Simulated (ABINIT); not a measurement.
# HfPbO3 (Pm-3m) in ABINIT: convergence with tolvrs

Aim: find how far tolvrs must go before the results for HfPbO3 settle, at PBE. This setting moves, with any that are tied to it; all else stays.

Everything below comes from runs of ABINIT 10.8.3 (patched build). Logs are shortened: lines on timing, memory, paths and dates and some standing lists are left out, and cuts for length are marked. The log counts tension as positive stress, the text compression.

**1. Starting point**

The structure is cubic, space group Pm-3m (No. 221). The conventional cell has a = 4.155 Å, b = 4.155 Å, c = 4.155 Å, α = 90.00°, β = 90.00°, γ = 90.00°. Pb (site symmetry m-3m) has 12 O at 2.94 Å as nearest neighbours. Hf (site symmetry m-3m) has 6 O at 2.08 Å as nearest neighbours. O (site symmetry 4/mmm) has 2 Hf at 2.08 Å as nearest neighbours.

The cell comes from a database or a generator and needn't be the stable form of this composition.

**2. With tolvrs 0.01**

run.abi reads:

```
# Pseudopotentials
pp_dirpath "./"
pseudos "82_Pb_14_3.0_3.1_pbe_n_v1.0.psp8, 72_Hf_12_2.3_3.0_pbe_n_v1.0.psp8, 08_O_6_1.2_1.4_pbe_n_v1.0.psp8"

# Structure
acell 3*1.0
rprim
     7.8527210061     0.0000000000     0.0000000000
     0.0000000000     7.8527210061     0.0000000000
     0.0000000000     0.0000000000     7.8527210061
ntypat 3
znucl 82 72 8
natom 5
typat 1 2 3 3 3
xred
     0.0000000000     0.0000000000     0.0000000000
     0.5000000000     0.5000000000     0.5000000000
     0.5000000000     0.5000000000     0.0000000000
     0.5000000000     0.0000000000     0.5000000000
     0.0000000000     0.5000000000     0.5000000000

# Plane-wave basis
ecut 40.0

# k points
kptopt 1
ngkpt 7 7 7
nshiftk 1
shiftk 0.0 0.0 0.0

# Exchange and correlation
ixc 11

# Bands and occupations
nband 27
occopt 7
tsmear 0.00183747

# SCF cycle
nstep 100
tolvrs 0.01

# Output
iomode 3
prtwf 0
prtden 0
prteig 0
prtebands 0
```

Potentials or basis: SPMS NC PBE v1.0.

On the command line:

```
abinit run.abi > log 2>&1
```

run.abo:

```text
.Version 10.8.3 of ABINIT
 Symmetries : space group Pm -3 m (#221); Bravais cP (primitive cubic)
================================================================================
 Values of the parameters that define the memory need of the present run
     intxc =       0    ionmov =       0      iscf =       7    lmnmax =       8
     lnmax =       8     mgfft =      48  mpssoang =       4    mqgrid =    3001
     natom =       5  nloc_mem =       1    nspden =       1   nspinor =       1
    nsppol =       1      nsym =      48    n1xccc =    2501    ntypat =       3
    occopt =       7   xclevel =       2
       mpw =        5871          nfft =      110592          nkpt =          20
================================================================================
================================================================================

--------------------------------------------------------------------------------
------------- Echo of variables that govern the present computation ------------
--------------------------------------------------------------------------------
 -outvars: echo values of preprocessed input variables --------
            acell      1.0000000000E+00  1.0000000000E+00  1.0000000000E+00 Bohr
              amu      2.07200000E+02  1.78490000E+02  1.59994000E+01
             ecut      4.00000000E+01 Hartree
              ixc          11
         kptrlatt        7    0    0      0    7    0      0    0    7
          kptrlen      5.49690470E+01
            natom           5
            nband          27
            ngfft          48      48      48
             nkpt          20
            nstep         100
             nsym          48
           ntypat           3
           occopt           7
           prtden           0
        prtebands           0
           prteig           0
            prtwf           0
            rprim      7.8527210061E+00  0.0000000000E+00  0.0000000000E+00
                       0.0000000000E+00  7.8527210061E+00  0.0000000000E+00
                       0.0000000000E+00  0.0000000000E+00  7.8527210061E+00
          spgroup         221
           tolvrs      1.00000000E-02
           tsmear      1.83747000E-03 Hartree
            typat      1  2  3  3  3
           xangst      0.0000000000E+00  0.0000000000E+00  0.0000000000E+00
                       2.0777404986E+00  2.0777404986E+00  2.0777404986E+00
                       2.0777404986E+00  2.0777404986E+00  0.0000000000E+00
                       2.0777404986E+00  0.0000000000E+00  2.0777404986E+00
                       0.0000000000E+00  2.0777404986E+00  2.0777404986E+00
            xcart      0.0000000000E+00  0.0000000000E+00  0.0000000000E+00
                       3.9263605031E+00  3.9263605031E+00  3.9263605031E+00
                       3.9263605031E+00  3.9263605031E+00  0.0000000000E+00
                       3.9263605031E+00  0.0000000000E+00  3.9263605031E+00
                       0.0000000000E+00  3.9263605031E+00  3.9263605031E+00
             xred      0.0000000000E+00  0.0000000000E+00  0.0000000000E+00
                       5.0000000000E-01  5.0000000000E-01  5.0000000000E-01
                       5.0000000000E-01  5.0000000000E-01  0.0000000000E+00
                       5.0000000000E-01  0.0000000000E+00  5.0000000000E-01
                       0.0000000000E+00  5.0000000000E-01  5.0000000000E-01
            znucl       82.00000   72.00000    8.00000

================================================================================

 chkinp: Checking input parameters for consistency.

================================================================================
== DATASET  1 ==================================================================

--- !DatasetInfo
iteration_state: {dtset: 1, }
dimensions: {natom: 5, nkpt: 20, mband: 27, nsppol: 1, nspinor: 1, nspden: 1, mpw: 5871, }
cutoff_energies: {ecut:  40.0, pawecutdg:  -1.0, }
[... 109 lines left out ...]

 Mean square residual over all n,k,spin=   40.870E-07; max=  90.685E-05
 reduced coordinates (array xred) for    5 atoms
       0.000000000000      0.000000000000      0.000000000000
       0.500000000000      0.500000000000      0.500000000000
       0.500000000000      0.500000000000      0.000000000000
       0.500000000000      0.000000000000      0.500000000000
       0.000000000000      0.500000000000      0.500000000000
 rms dE/dt=  0.0000E+00; max dE/dt=  0.0000E+00; dE/dt below (all hartree)
    1       0.000000000000      0.000000000000      0.000000000000
    2       0.000000000000      0.000000000000      0.000000000000
    3       0.000000000000      0.000000000000      0.000000000000
    4       0.000000000000      0.000000000000      0.000000000000
    5       0.000000000000      0.000000000000      0.000000000000

 cartesian coordinates (angstrom) at end:
    1      0.00000000000000     0.00000000000000     0.00000000000000
    2      2.07774049859414     2.07774049859414     2.07774049859414
    3      2.07774049859414     2.07774049859414     0.00000000000000
    4      2.07774049859414     0.00000000000000     2.07774049859414
    5      0.00000000000000     2.07774049859414     2.07774049859414

 cartesian forces (hartree/bohr) at end:
    1     -0.00000000000000    -0.00000000000000    -0.00000000000000
    2     -0.00000000000000    -0.00000000000000    -0.00000000000000
    3     -0.00000000000000    -0.00000000000000    -0.00000000000000
    4     -0.00000000000000    -0.00000000000000    -0.00000000000000
    5     -0.00000000000000    -0.00000000000000    -0.00000000000000
 frms,max,avg= 0.0000000E+00 0.0000000E+00   0.000E+00  0.000E+00  0.000E+00 h/b

 cartesian forces (eV/Angstrom) at end:
    1     -0.00000000000000    -0.00000000000000    -0.00000000000000
    2     -0.00000000000000    -0.00000000000000    -0.00000000000000
    3     -0.00000000000000    -0.00000000000000    -0.00000000000000
    4     -0.00000000000000    -0.00000000000000    -0.00000000000000
    5     -0.00000000000000    -0.00000000000000    -0.00000000000000
 frms,max,avg= 0.0000000E+00 0.0000000E+00   0.000E+00  0.000E+00  0.000E+00 e/A
 length scales=  1.000000000000  1.000000000000  1.000000000000 bohr
              =  0.529177210544  0.529177210544  0.529177210544 angstroms
 Fermi (or HOMO) energy (hartree) =   0.21644   Average Vxc (hartree)=  -0.41679
 Eigenvalues (hartree) for nkpt=  20  k points:
 kpt#   1, nband= 27, wtk=  0.00292, kpt=  0.0000  0.0000  0.0000 (reduced coord)
  -2.04609   -0.89911   -0.89911   -0.89911   -0.47023   -0.44638   -0.44638   -0.42313
  -0.42313   -0.42313   -0.41713   -0.41713   -0.07342    0.05681    0.05681    0.05681
   0.11930    0.11930    0.11930    0.13716    0.13716    0.13716    0.31149    0.31149
   0.31149    0.39090    0.39090
      occupation numbers for kpt#   1
   2.00000    2.00000    2.00000    2.00000    2.00000    2.00000    2.00000    2.00000
   2.00000    2.00000    2.00000    2.00000    2.00000    2.00000    2.00000    2.00000
   2.00000    2.00000    2.00000    2.00000    2.00000    2.00000    0.00000    0.00000
   0.00000    0.00000    0.00000
 prteigrs : prtvol=0 or 1, do not print more k-points.

--- !EnergyTerms
iteration_state     : {dtset: 1, }
comment             : Components of total free energy in Hartree
kinetic             :  7.31735613120911E+01
hartree             :  2.78293869621509E+01
xc                  : -4.21191688947071E+01
Ewald energy        : -1.27434682425874E+02
psp_core            :  9.84550106620310E+00
local_psp           : -8.89810427619447E+01
non_local_psp       : -2.14932018887837E+01
internal            : -1.69179646630864E+02
'-kT*entropy'       : -8.16081637042543E-18
total_energy        : -1.69179646630864E+02
total_energy_eV     : -4.60361270943102E+03
band_energy         : -1.50388652438459E+01
...

 Cartesian components of stress tensor (hartree/bohr^3)
  sigma(1 1)=  3.96083730E-06  sigma(3 2)=  0.00000000E+00
  sigma(2 2)=  3.96083730E-06  sigma(3 1)=  0.00000000E+00
  sigma(3 3)=  3.96083730E-06  sigma(2 1)=  0.00000000E+00

-Cartesian components of stress tensor (GPa)         [Pressure= -1.1653E-01 GPa]
- sigma(1 1)=  1.16531857E-01  sigma(3 2)=  0.00000000E+00
- sigma(2 2)=  1.16531857E-01  sigma(3 1)=  0.00000000E+00
- sigma(3 3)=  1.16531857E-01  sigma(2 1)=  0.00000000E+00

== END DATASET(S) ==============================================================
================================================================================

 -outvars: echo values of variables after computation  --------
            acell      1.0000000000E+00  1.0000000000E+00  1.0000000000E+00 Bohr
           etotal     -1.6917964663E+02
            fcart     -0.0000000000E+00 -0.0000000000E+00 -0.0000000000E+00
                      -0.0000000000E+00 -0.0000000000E+00 -0.0000000000E+00
                      -0.0000000000E+00 -0.0000000000E+00 -0.0000000000E+00
                      -0.0000000000E+00 -0.0000000000E+00 -0.0000000000E+00
                      -0.0000000000E+00 -0.0000000000E+00 -0.0000000000E+00
            rprim      7.8527210061E+00  0.0000000000E+00  0.0000000000E+00
                       0.0000000000E+00  7.8527210061E+00  0.0000000000E+00
                       0.0000000000E+00  0.0000000000E+00  7.8527210061E+00
           strten      3.9608373049E-06  3.9608373049E-06  3.9608373049E-06
                       0.0000000000E+00  0.0000000000E+00  0.0000000000E+00
           xangst      0.0000000000E+00  0.0000000000E+00  0.0000000000E+00
                       2.0777404986E+00  2.0777404986E+00  2.0777404986E+00
                       2.0777404986E+00  2.0777404986E+00  0.0000000000E+00
                       2.0777404986E+00  0.0000000000E+00  2.0777404986E+00
                       0.0000000000E+00  2.0777404986E+00  2.0777404986E+00
             xred      0.0000000000E+00  0.0000000000E+00  0.0000000000E+00
                       5.0000000000E-01  5.0000000000E-01  5.0000000000E-01
                       5.0000000000E-01  5.0000000000E-01  0.0000000000E+00
                       5.0000000000E-01  0.0000000000E+00  5.0000000000E-01
                       0.0000000000E+00  5.0000000000E-01  5.0000000000E-01
 Calculation completed.
```

Wall time 82 s (1 thread of Arm Neoverse V2, shared host); peak memory 0.13 GiB.

Results:

* Free energy: -4603.6127 eV
* Pressure: -0.1 GPa
* Band gap on the k mesh: 2.69 eV, indirect (least direct gap 2.83 eV)
* Valence electrons inside the program's atomic spheres: Pb 9.69; Hf 8.36; O 6.22

**3. With tolvrs 0.001**

run.abi: that of step 2 with these lines changed.

```diff
@@ -40,3 +40,3 @@
 nstep 100
-tolvrs 0.01
+tolvrs 0.001
```

Potentials or basis: SPMS NC PBE v1.0.

On the command line:

```
abinit run.abi > log 2>&1
```

Wall time 86 s (1 thread of Arm Neoverse V2, shared host); peak memory 0.13 GiB.

Results (log left out):

- Free energy: -4603.6127 eV
- Pressure: -0.1 GPa
- Band gap on the k mesh: 2.70 eV, indirect (least direct gap 2.83 eV)
- Valence electrons inside the program's atomic spheres: Pb 9.69; Hf 8.36; O 6.22

**4. With tolvrs 0.0001**

run.abi: that of step 3 with these lines changed.

```diff
@@ -40,3 +40,3 @@
 nstep 100
-tolvrs 0.001
+tolvrs 0.0001
```

On the command line:

```
abinit run.abi > log 2>&1
```

Wall time 87 s (1 thread of Arm Neoverse V2, shared host); peak memory 0.13 GiB.

It converged, with:

| Quantity | Value |
| --- | --- |
| Free energy | -4603.6127 eV |
| Pressure | -0.1 GPa |
| Band gap on the k mesh | 2.70 eV, indirect (least direct gap 2.83 eV) |
| Valence electrons inside the program's atomic spheres | Pb 9.69; Hf 8.36; O 6.22 |

**5. With tolvrs 1e-05**

run.abi: that of step 4 with these lines changed.

```diff
@@ -40,3 +40,3 @@
 nstep 100
-tolvrs 0.0001
+tolvrs 1.0e-5
```

On the command line:

```
abinit run.abi > log 2>&1
```

Wall time 89 s (1 thread of Arm Neoverse V2, shared host); peak memory 0.13 GiB.

Results (log left out):

```
Free energy                                           : -4603.6127 eV
Pressure                                              : -0.1 GPa
Band gap on the k mesh                                : 2.70 eV, indirect (least direct gap 2.83 eV)
Valence electrons inside the program's atomic spheres : Pb 9.69; Hf 8.36; O 6.22
```

**6. With tolvrs 1e-06**

run.abi: that of step 5 with these lines changed.

```diff
@@ -40,3 +40,3 @@
 nstep 100
-tolvrs 1.0e-5
+tolvrs 1.0e-6
```

Potentials or basis: SPMS NC PBE v1.0.

On the command line:

```
abinit run.abi > log 2>&1
```

Run time: 98 s. Hardware: 1 thread of Arm Neoverse V2, shared host; peak memory 0.13 GiB.

It converged, with:

```yaml
Free_energy: -4603.6127 eV
Pressure: -0.1 GPa
Band_gap_on_the_k_mesh: 2.70 eV, indirect (least direct gap 2.83 eV)
Valence_electrons_inside_the_program's_atomic_spheres: Pb 9.69; Hf 8.36; O 6.22
```

**7. With tolvrs 1e-08**

run.abi: that of step 6 with these lines changed.

```diff
@@ -40,3 +40,3 @@
 nstep 100
-tolvrs 1.0e-6
+tolvrs 1.0e-8
```

On the command line:

```
abinit run.abi > log 2>&1
```

Wall time 1.9 min (1 thread of Arm Neoverse V2, shared host); peak memory 0.13 GiB.

Results (log left out):

| Quantity | Value |
| --- | --- |
| Free energy | -4603.6127 eV |
| Pressure | -0.1 GPa |
| Band gap on the k mesh | 2.70 eV, indirect (least direct gap 2.83 eV) |
| Valence electrons inside the program's atomic spheres | Pb 9.69; Hf 8.36; O 6.22 |

**8. With tolvrs 1e-10**

run.abi: that of step 7 with these lines changed.

```diff
@@ -40,3 +40,3 @@
 nstep 100
-tolvrs 1.0e-8
+tolvrs 1.0e-10
```

On the command line:

```
abinit run.abi > log 2>&1
```

Run time: 2.1 min. Hardware: 1 thread of Arm Neoverse V2, shared host; peak memory 0.13 GiB.

Results (log left out):

* Free energy: -4603.6127 eV
* Pressure: -0.1 GPa
* Band gap on the k mesh: 2.70 eV, indirect (least direct gap 2.83 eV)
* Valence electrons inside the program's atomic spheres: Pb 9.69; Hf 8.36; O 6.22

**9. With tolvrs 1e-13**

run.abi: that of step 8 with these lines changed.

```diff
@@ -40,3 +40,3 @@
 nstep 100
-tolvrs 1.0e-10
+tolvrs 1.0e-13
```

Potentials or basis: SPMS NC PBE v1.0.

On the command line:

```
abinit run.abi > log 2>&1
```

Run time: 2.3 min. Hardware: 1 thread of Arm Neoverse V2, shared host; peak memory 0.13 GiB.

The run converged. Its results:

| Property | Result |
| --- | --- |
| Free energy | -4603.6127 eV |
| Pressure | -0.1 GPa |
| Band gap on the k mesh | 2.70 eV, indirect (least direct gap 2.83 eV) |
| Valence electrons inside the program's atomic spheres | Pb 9.69; Hf 8.36; O 6.22 |

**10. Result**

| tolvrs | energy less the tightest run, at zero smearing (meV/atom) | pressure (GPa) | SCF cycles | CPU time (s) | peak memory (GiB) |
| --- | --- | --- | --- | --- | --- |
| 0.01 | 0.00 | -0.12 | 7 | 82 | 0.13 |
| 0.001 | 0.00 | -0.07 | 8 | 86 | 0.13 |
| 0.0001 | 0.00 | -0.07 | 8 | 87 | 0.13 |
| 1e-05 | 0.00 | -0.07 | 8 | 89 | 0.13 |
| 1e-06 | 0.00 | -0.08 | 9 | 98 | 0.13 |
| 1e-08 | 0.00 | -0.08 | 11 | 120 | 0.13 |
| 1e-10 | 0.00 | -0.08 | 12 | 120 | 0.13 |
| 1e-13 | 0.00 | -0.08 | 14 | 140 | 0.13 |

Against the tightest run, the energy stays within 1 meV/atom from 0.01 on; the pressure stays within 0.1 GPa from 0.01 on. The tightest run that finished is the yardstick and may itself not be fully converged.

Caveats: spin-orbit coupling is left out, which as a rule narrows the gap of such compounds by several tenths of an eV; an odd mesh through Γ misses points on the zone boundary, where band edges often lie.
